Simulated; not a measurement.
**Counting bonds and constraints in disordered SbO2**

A cell of 12 atoms, a random packing of atoms, relaxed. Computed with DFT PBEsol, scalar-relativistic, plane waves, PAW.

Settings: cutoff 420 eV, Γ-centred mesh 5×5×3 on the computed 12-atom cell, Gaussian smearing of 0.02 eV; no spin polarisation.

```xyz
12
Lattice="5.3834 -1.4043 0.0201 -1.3045 5.4475 -0.2601 -0.0537 -0.2926 6.9539" Properties=species:S:1:pos:R:3 pbc="T T T"
Sb    2.2110    3.3995    2.1726
Sb    4.1877    0.3433    5.3403
Sb    4.4610    1.2032    2.0214
Sb    1.2934    0.2227    0.2438
O     3.1264    2.0355    3.2249
O     2.3424   -0.2853    5.6234
O     4.1940   -0.4242    3.4568
O     0.5731    3.1514    3.1786
O     2.7467   -0.6827    1.2312
O     5.0887   -1.2599    6.0518
O     4.1270    3.4431    1.3074
O     1.6859    2.0338    0.7520
```

Pairs within 1.2 times the summed covalent radii count as bonded, except two cations (other than C and H) that share an anion, which edge-sharing polyhedra bring close without a bond.

Question: Compare coordinations with the usual valences, and count constraints.

Answer:
| element | usual valence | atoms × bonds found |
| --- | --- | --- |
| O | 2 | 6×2, 2×3 |
| Sb | 3 | 1×3, 1×4, 1×5, 1×6 |

7 of 12 atoms have their usual valence (8 − N for groups 14 to 17, three for boron, one for hydrogen), 5 have more bonds and 0 fewer. The mean coordination is 3.00 against 2.33 by the rule. 0 % of the bonds join like atoms. Each atom with r bonds brings r/2 stretching and 2r − 3 bending constraints (no bending for r = 1): 4.50 per atom against 3 degrees of freedom, so by Maxwell counting the network is stressed rigid: without a crystal's symmetry not all bonds and angles can be satisfied, which shows as spread in angles. The angle at bridging O is soft; without those 6 constraints 4.00 remain, still too many. Phosphorus, arsenic and antimony can also take four or five bonds to O, S or halogens without being defects.

Question: What does the disorder cost, and what does it do to the gap?

Answer: It lies 198 meV/atom (19.1 kJ per mole of atoms) above the relaxed crystal (C2/c) at 24 % more volume, and has a gap on the mesh of 1.38 eV against the crystal's 2.30 eV. The crystal itself departs from the valence rule, so atoms off it needn't be defects. For scale, laboratory glasses lie about 0.03 to 0.05 eV/atom above their crystals for silica and selenium and 0.1 to 0.15 eV/atom for amorphous Si and Ge.

Spin-orbit coupling is left out, which matters for the bands of heavy elements. An odd mesh misses points on the zone edge, so a gap read on it can be too wide.

Cost: 4 runs of about 11 core-minutes in all (earlier runs that led there not counted), on Arm Neoverse V1 (shared hosts).